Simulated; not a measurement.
# In2Au (Fm-3m): settings compared, part 2 of 3

Earlier steps stand in the parts before.

### 5 Band structure, PBEsol

input.yaml

```yaml
crystal:
  lattice:
    - [0.0, 3.251, 3.251]
    - [3.251, 0.0, 3.251]
    - [3.251, 3.251, 0.0]
  atoms:
    - { symbol: Au, position: [0.0, 0.0, 0.0] }
    - { symbol: In, position: [0.75, 0.75, 0.75] }
    - { symbol: In, position: [0.25, 0.25, 0.25] }
hamiltonian:
  xc: pbesol
  pseudopotentials: { kind: paw }
kpoints:
  mp_grid: { grid: [7, 7, 7] }
  band_path:
    path:
      - [[0.0, 0.0, 0.0], [0.5, 0.0, 0.5], [0.5, 0.25, 0.75], [0.375, 0.375, 0.75], [0.0, 0.0, 0.0], [0.5, 0.5, 0.5], [0.625, 0.25, 0.625], [0.5, 0.25, 0.75], [0.5, 0.5, 0.5], [0.375, 0.375, 0.75]]
      - [[0.625, 0.25, 0.625], [0.5, 0.0, 0.5]]
    npoints: 14
scf:
  occupations: { method: fermi_dirac, width: 0.05 }
  n_extra_bands: 7
output:
  forces: true
  stress: true
  eigenvalues: true
  fatbands: false
```

Potentials or basis: built-in PAW.

Launch:

```console
$ dft run input.yaml --threads 2 --pin off --max-ram 5632MiB --backend cpu --events-out ev --progress --plain --runs-dir out
```

Log:

```text
Warning: RAYON_NUM_THREADS=2 ignored (pool sized by the plan → 2); use --threads N
scf.n_extra_bands = 7 over 23 filled bands (N_el = 45.0): the run solves 30 bands
Engine: dft, x86_64-unknown-linux-gnu
Pseudopotentials: kind: paw
Pseudopotential: Au, paw, valence charge 19, recommended cutoff 420 eV (normal), Au.paw
Pseudopotential: In, paw, valence charge 13, recommended cutoff 420 eV (normal), In.paw
Functional definition: PBEsol
  exchange = pbesol_x
  correlation = pbesol_c
Crystal: 3 atoms, lattice volume = 68.720 Å³
Basis set: ecut = 420 eV, 1363 PW (Γ), exchange–correlation on 64×64×64 points (8 copies of the dense FFT grid, shifted against one another)
Bands: 30, of which v1, the nominal top of the filled ones, is band 23 counted from 1 (22 counted from 0)
Symmetry: 48 space group operations
Space group: Fm-3m (ITA 225), of the structure as read, at distance tolerance 4.1e-5 Å
k-points: 20 of 343
Non-local potential: Au, projectors of the file, l = 0: 3, l = 1: 2, l = 2: 2, l = 3: 1
Non-local potential: In, projectors of the file, l = 0: 2, l = 1: 2, l = 2: 2, l = 3: 2
PAW form: soft (Blöchl's): semilocal exchange-correlation on the pseudo side does not see the compensation charge
PAW frozen core: Au, regenerated for the run's functional, and the local potential with it (the file was generated under x = pbe(κ = 0.804, μ = 0.2195149727645171), c = pbe(β = 0.06672455060314922))
PAW frozen core: In, regenerated for the run's functional, and the local potential with it (the file was generated under x = pbe(κ = 0.804, μ = 0.2195149727645171), c = pbe(β = 0.06672455060314922))
PAW one-centre angular grid: Au, 590 points (default); XC on 64 Gauss nodes
PAW one-centre angular grid: In, 590 points (default); XC on 64 Gauss nodes
Initial density: superposition of atomic densities (neutral atoms: chi_scale 0, normalization atom), corrected by the library's trained network
Initial wavefunctions: pseudopotential atomic-orbital guess
Functional: x = pbesol(κ = 0.804, μ = 0.12345679012345678), c = pbesol(β = 0.046)
SCF iter   1: F=—  HF=-24058.660641 eV  |F-HF|=—  |Δ(HF+E_count)|=         —  Δρ=4.02e-3  dr2=9.54e-3  ethr=1.77e-3  ⟨swp⟩=6.5  Hψ=2566  notcnv=0  defer=4
preconditioner: auto → LDOS  [metal: Δε(μ)=0.041 eV  Ē_g=15.576 eV  σ=0.050 eV  W_gap=0.20  n_scr=14 (ndim 8)  ℏωp=27.2 eV  f_vac=0.044  D(μ)=1.89/eV (n_scr^D=14)  β→1.0]
SCF iter   2: F=—  HF=-24058.661090 eV  |F-HF|=—  |Δ(HF+E_count)|=   4.49e-4  Δρ=2.91e-3  dr2=4.63e-3  ethr=2.12e-5  ⟨swp⟩=2.0  Hψ=1241  notcnv=0  defer=39
SCF iter   3: F=—  HF=-24058.659106 eV  |F-HF|=—  |Δ(HF+E_count)|=   1.98e-3  Δρ=4.54e-4  dr2=1.69e-4  ethr=1.03e-5  ⟨swp⟩=2.0  Hψ=925  notcnv=0  defer=39
SCF iter   4: F=—  HF=-24058.659084 eV  |F-HF|=—  |Δ(HF+E_count)|=   2.19e-5  Δρ=9.99e-5  dr2=5.28e-6  ethr=3.76e-7  ⟨swp⟩=2.1  Hψ=746  notcnv=0  defer=39
SCF iter   5: F=—  HF=-24058.659084 eV  |F-HF|=—  |Δ(HF+E_count)|=   4.08e-7  Δρ=2.96e-5  dr2=5.34e-7  ethr=1.17e-8  ⟨swp⟩=2.0  Hψ=979  notcnv=0  defer=39
SCF iter   6: F=-24058.659084 eV  HF=-24058.659084 eV  |F-HF|=4.22e-9  |Δ(HF+E_count)|=   2.13e-8  Δρ=4.92e-6  dr2=1.39e-8  ethr=2.22e-10  ⟨swp⟩=8.9  Hψ=2956  notcnv=0
SCF 1 converged in 6 iterations: F = -24058.659084 eV  dr2 = 1.39e-8
NSCF: frozen V_eff on 142 k-points
SCF converged after 6 iterations
Free energy (F): -24058.659084 eV
Harris-Foulkes:  -24058.659084 eV  (|F-HF|=4.22e-9)
Internal energy: -24058.644858 eV  (E = F + TS)
E sigma→0 (E₀):  -24058.651971 eV
Entropy (-TS):   -0.014225 eV (-4.742 meV/atom)
Fermi energy:    12.843031 eV
--- Per-component energies (eV) ---
  E_band       = -355.407821
  E_kinetic    = 1092.036566
  E_local      = -4667.312255  (includes V_loc(G=0)·N_el)
  E_nonlocal   = 810.922610
  E_hartree    = 1926.192336
  E_xc         = -655.552752
  E_vxc        = -477.029387  (∫ρ·V_xc dr)
  E_paw        = -17731.732886  (= ΣΔE_a)
  E_vpaw       = -966.415300  (= ΣTr[D̂ρ^β])
  E_aug_tail   = 0.001426  (compensation charges beyond the density's cutoff)
  E_ewald      = -4833.981188
  E_core_change = 0.781284  (= ΣΔE_core)
  E_smearing   = -0.014225  (= −TS)
  E_closure    = -0.000000  (closes the sum)
  Σ components = -24058.659084   (vs F -24058.659084, Δ=0.00e0)
--- Forces (eV/Å), atoms counted from 1 ---
  atom   1  Au    -0.00000000     0.00000000    -0.00000000
  atom   2  In    -0.00000000    -0.00000000    -0.00000000
  atom   3  In     0.00000000    -0.00000000     0.00000000
  max |Σ_I F_I| component: 1.39e-17 eV/Å
--- Stress (GPa, compression-positive) ---
        1.493706       0.000000       0.000000
        0.000000       1.493706      -0.000000
        0.000000       0.000000       1.493706
  P = ⅓ Tr σ = 1.4937 GPa (14.937 kbar)
--- Band table (eV; the first three rows and the last of 20) ---
  k-point 0: bands = ["-93.6675", "-45.0411", "-45.0411", "-45.0411", "-2.0379", "-2.0379", "-1.8832", "-1.8832", "-1.8832", "-1.6020", "-1.6020", "-1.6020", "-1.3980", "-1.3980", "2.7595", "7.1603", "7.1603", "7.1603", "8.0348", "8.0348", "13.1038", "15.9073", "15.9073", "15.9073", "16.5498", "16.5498", "16.5498", "16.9657", "18.3674", "18.3674"]
  k-point 1: bands = ["-93.6675", "-45.0412", "-45.0411", "-45.0411", "-2.0072", "-2.0072", "-1.8831", "-1.8686", "-1.8686", "-1.6146", "-1.6146", "-1.6077", "-1.4320", "-1.4320", "3.0043", "6.9982", "7.2266", "7.2266", "8.0096", "8.0096", "12.4700", "14.2472", "15.0993", "15.0993", "16.6947", "17.0389", "17.0389", "17.7884", "18.5938", "18.5938"]
  k-point 2: bands = ["-93.6675", "-45.0413", "-45.0411", "-45.0411", "-1.9213", "-1.9213", "-1.8659", "-1.8280", "-1.8280", "-1.6511", "-1.6511", "-1.6400", "-1.5245", "-1.5245", "3.7029", "6.6665", "7.3583", "7.3583", "7.9830", "7.9830", "10.2304", "14.2349", "14.2349", "14.2484", "16.2566", "16.7835", "16.7835", "18.6699", "19.8780", "19.8780"]
  k-point 19: bands = ["-93.6675", "-45.0413", "-45.0413", "-45.0412", "-1.8893", "-1.8865", "-1.8766", "-1.8050", "-1.7315", "-1.7217", "-1.6885", "-1.6296", "-1.5951", "-1.5528", "6.0951", "6.3711", "7.2949", "7.5854", "7.8215", "8.1331", "8.7648", "9.1712", "11.0642", "15.3303", "17.3083", "17.8952", "19.1345", "20.8593", "22.3558", "23.0831"]
```

bands.tsv:

```text
# k_distance	band_0	band_1	band_2	band_3	band_4	band_5	band_6	band_7	band_8	band_9	band_10	band_11	band_12	band_13	band_14	band_15	band_16	band_17	band_18	band_19	band_20	band_21	band_22	band_23	band_24	band_25	band_26	band_27	band_28	band_29
[... 160 lines left out ...]
6.178765	-106.510513	-57.884466	-57.884195	-57.884195	-14.826765	-14.818740	-14.687579	-14.583033	-14.582982	-14.555910	-14.555755	-14.523152	-14.412044	-14.250011	-6.510081	-6.329516	-6.258956	-4.982637	-4.978719	-4.837677	-4.291813	-1.977907	-1.950085	-0.252809	2.369212	8.957302	8.962262	10.038047	10.630899	10.636900
6.203169	-106.510513	-57.884469	-57.884197	-57.884197	-14.827154	-14.819105	-14.687474	-14.583159	-14.583159	-14.555608	-14.555608	-14.523408	-14.411796	-14.249470	-6.509967	-6.328516	-6.261207	-4.982308	-4.982308	-4.836865	-4.289235	-1.954296	-1.954296	-0.275298	2.359347	8.990664	8.990664	10.035752	10.594199	10.768523
```

Run time: 2.3 s. Hardware: 2 threads of Intel Xeon 6975P-C (Granite Rapids), shared host; peak memory 0.44 GiB.

Results:

- Free energy: -24058.6591 eV
- Pressure: 1.5 GPa
- Band gap on the k mesh: none (metal or under the smearing width)

Levels at the corners of the path, in eV from the Fermi level:
| point | band 19 | band 20 | band 21 | band 22 | band 23 | band 24 | band 25 | band 26 | band 27 | band 28 |
| --- | --- | --- | --- | --- | --- | --- | --- | --- | --- | --- |
| Γ | -4.81 | -4.81 | 0.26 | 3.06 | 3.06 | 3.06 | 3.71 | 3.71 | 3.71 | 4.12 |
| X | -4.98 | -4.84 | -4.29 | -1.95 | -1.95 | -0.28 | 2.36 | 8.99 | 8.99 | 10.04 |
| W | -4.97 | -4.59 | -3.95 | -3.95 | -2.19 | 3.62 | 3.62 | 5.02 | 5.71 | 8.71 |
| K | -4.94 | -4.81 | -4.36 | -3.40 | -1.20 | 1.03 | 4.36 | 6.60 | 6.71 | 7.83 |
| Γ | -4.81 | -4.81 | 0.26 | 3.06 | 3.06 | 3.06 | 3.71 | 3.71 | 3.71 | 4.12 |
| L | -4.82 | -4.82 | -4.71 | 0.81 | 0.81 | 1.73 | 2.72 | 3.60 | 3.60 | 8.98 |
| U | -4.94 | -4.81 | -4.36 | -3.40 | -1.20 | 1.03 | 4.36 | 6.60 | 6.71 | 7.83 |
| W | -4.97 | -4.59 | -3.95 | -3.95 | -2.19 | 3.62 | 3.62 | 5.02 | 5.71 | 8.71 |
| L | -4.82 | -4.82 | -4.71 | 0.81 | 0.81 | 1.73 | 2.72 | 3.60 | 3.60 | 8.98 |
| K | -4.94 | -4.81 | -4.36 | -3.40 | -1.20 | 1.03 | 4.36 | 6.60 | 6.71 | 7.83 |
| U | -4.94 | -4.81 | -4.36 | -3.40 | -1.20 | 1.03 | 4.36 | 6.60 | 6.71 | 7.83 |
| X | -4.98 | -4.84 | -4.29 | -1.95 | -1.95 | -0.28 | 2.36 | 8.99 | 8.99 | 10.04 |

Caveat: spin-orbit coupling is left out, which moves the levels of the heavy elements; the PAW data sets come from PBE, with cores solved anew for the run's functional, which leaves a small shift of forces and pressure.

(Continued in part 3 of 3.)
